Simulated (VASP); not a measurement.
# Plane-wave cutoff (eV) for one kind of calculation, compounds with C, N, O or F against materials without C, N, O and F

VASP 6.6.1, equation of state. Wanted: equilibrium volume within 0.05 %; bulk modulus within 0.4 %.

Each entry is the loosest tested value from which on all tighter ones lie within half of the tolerance of the tightest run of that material's series.

| Material | Functional | Equilibrium volume: plane-wave cutoff (eV) | Bulk modulus: plane-wave cutoff (eV) |
|---|---|---|---|
| P (Cmce) | vdW-DF-cx | 450 | 380 |
| SnO₂ (R-3m) | AM05 | 600 | 460 |
| ZnO (P6_3mc) | RPBE | 700 | 600 |
| AlN (F-43m) | LDA | 520 | 460 |
| SiC (F-43m) | TPSS | 600 | 460 |
| GaAs (F-43m) | optB86b-vdW | 280 | 280 |
| MgS (Fm-3m) | MS2 | 340 | 260 |
| LiF (Fm-3m) | AM05 | 750 | 880 |
| MgTe (F-43m) | revPBE | 300 | 200 |
| GaP (F-43m) | LDA | 330 | 330 |

Compounds with C, N, O or F here need 520 to 750 eV, materials without C, N, O and F 280 to 450 eV (equilibrium volume); the medians are 600 and 330 eV.

Timing: 10 timed runs behind this (inputs of 2 to 4 atoms) took 9.6 min to 2.1 h of wall time each (median 37 min), on 1 to 8 MPI ranks of various AMD EPYC and Intel Xeon processors. The hosts were shared with other jobs.
